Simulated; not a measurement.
Si2Ni:

```
CELL_PARAMETERS angstrom
0.00000 2.70300 2.70300
2.70300 0.00000 2.70300
2.70300 2.70300 0.00000
ATOMIC_POSITIONS crystal
Ni 0.00000 0.00000 0.00000
Si 0.75000 0.75000 0.75000
Si 0.25000 0.25000 0.25000
```

Program: an electronic-structure code. Alike in all runs: task band structure; spin collinear, ferromagnetic start; cell as given; k mesh 9 × 9 × 9; cutoff (eV) 269; smearing fermi-dirac 0.05 eV; basis error allowed 0.002 eV/atom.

Problem. Order these runs on this cell by their pressure, lowest first.
A. level LDA; potentials or basis all-electron LAPW, scalar-relativistic
B. level PBEsol; potentials or basis all-electron LAPW, non-relativistic
C. level PBE; potentials or basis all-electron LAPW, scalar-relativistic
D. level r2SCAN; potentials or basis all-electron LAPW, scalar-relativistic

Solution. A (-4.3 GPa), D (-1.5 GPa), B (0.7 GPa), C (3.8 GPa).

Not every run made on this cell is shown here.

Run times: 4 timed runs behind this (inputs of 3 atoms) needed 11 to 18 s of wall time each, on 4 threads of Arm Neoverse V1 or Intel Xeon Platinum 8488C (Sapphire Rapids). The hosts were shared, so the times are rough. The program was a development build.
